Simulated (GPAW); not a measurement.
The system is ScF3.

```
CELL_PARAMETERS angstrom
4.01245 0.00000 0.00000
0.00000 4.01245 0.00000
0.00000 0.00000 4.01245
ATOMIC_POSITIONS crystal
Sc 0.00000 0.00000 0.00000
F 0.00000 0.00000 0.50000
F 0.00000 0.50000 0.00000
F 0.50000 0.00000 0.00000
```

| Quantity | Value |
| --- | --- |
| Program | GPAW 26.7.0 |
| Task | relaxation of cell and atoms |
| Functional | revPBE |
| Potentials or basis | the program's PAW data sets (release 1.2.1) made for this functional |
| Cutoff | 800 eV |
| Basis | pw |
| k mesh | 7 × 7 × 7 |
| Occupations | fermi-dirac, width 0.05 eV |
| Spin | no spin polarisation |

At the start: pressure 4.8 GPa; volume 16.15 Å³/atom.

**Question.** How do energy, volume and symmetry change on relaxing?

**Answer.** Over 4 steps the energy falls by 18.7 meV/atom and the volume is 16.95 Å³/atom (+5.0 %); space group Pm-3m (No. 221, to 0.05 Å).

Step by step:
```csv
step,energy change (eV),largest force (eV/Å),pressure (GPa),volume (Å³)
1,0.0000,0.0000,4.80,64.60
2,-0.0125,0.0000,4.24,64.94
3,-0.0731,0.0000,0.21,67.65
4,-0.0747,0.0000,0.01,67.80
```

Final structure:
```cif
data_structure
_symmetry_space_group_name_H-M 'P 1'
_symmetry_Int_Tables_number 1
_cell_length_a 4.0776
_cell_length_b 4.0776
_cell_length_c 4.0776
_cell_angle_alpha 90.000
_cell_angle_beta 90.000
_cell_angle_gamma 90.000
_cell_volume 67.80
loop_
_atom_site_label
_atom_site_type_symbol
_atom_site_fract_x
_atom_site_fract_y
_atom_site_fract_z
_atom_site_occupancy
Sc1 Sc 0.00000 0.00000 0.00000 1
F1 F 0.00000 0.00000 0.50000 1
F2 F 0.00000 0.50000 0.00000 1
F3 F 0.50000 0.00000 0.00000 1
```

Caveat: the real-space grid changes only in steps as the cell moves.

The revPBE cell relaxation behind this (4 atoms in its input) needed 2.1 min (wall time) on one thread of Arm Neoverse V1. The host was shared with other jobs.
